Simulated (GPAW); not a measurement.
The system is NaBi.

```
CELL_PARAMETERS angstrom
3.40520 0.00000 0.00000
0.00000 3.40520 0.00000
0.00000 0.00000 4.86714
ATOMIC_POSITIONS crystal
Bi 0.00000 0.00000 0.00000
Na 0.50000 0.50000 0.50000
```

The cell is a database's computed one.

```yaml
Program: GPAW 26.7.0
Task: relaxation of cell and atoms
Functional: PBE
Dispersion: D3(BJ)
Potentials_or_basis: GPAW PAW data sets (gpaw-data 1.2.1)
Cutoff: 800 eV
Basis: pw
k_mesh: 6 × 6 × 4
Occupations: fermi-dirac, width 0.05 eV
Spin: no spin polarisation
```

At the start: pressure -1.1 GPa; volume 28.22 Å³/atom.

Task: Where does the relaxation end?

Result: Over 7 steps the energy falls by 5.3 meV/atom and the volume is 27.50 Å³/atom (-2.5 %); space group P4/mmm (No. 123, to 0.05 Å).

Step by step:
```csv
step,energy change (eV),largest force (eV/Å),pressure (GPa),volume (Å³)
1,0.0000,0.0000,-1.07,56.44
2,-0.0019,0.0000,-0.94,56.21
3,-0.0089,0.0000,0.19,54.43
4,-0.0090,0.0000,0.14,54.50
5,-0.0097,0.0000,-0.06,54.87
6,-0.0102,0.0000,-0.12,55.02
7,-0.0106,0.0000,-0.07,55.01
```

Final structure:
```xyz
2
Lattice="3.3366 0.0000 0.0000 0.0000 3.3366 0.0000 0.0000 0.0000 4.9409" Properties=species:S:1:pos:R:3 pbc="T T T"
Bi    0.0000    0.0000    0.0000
Na    1.6683    1.6683    2.4704
```

Caveat: the real-space grid changes only in steps as the cell moves; pairwise dispersion overbinds metals, which lowers pressure and volume.

Run time: a run of the PBE+D3(BJ) cell relaxation behind this (2 atoms in its input) took 2.6 min on one thread of Intel Xeon Platinum 8259CL (Skylake/Cascade Lake). The host was shared with other jobs.
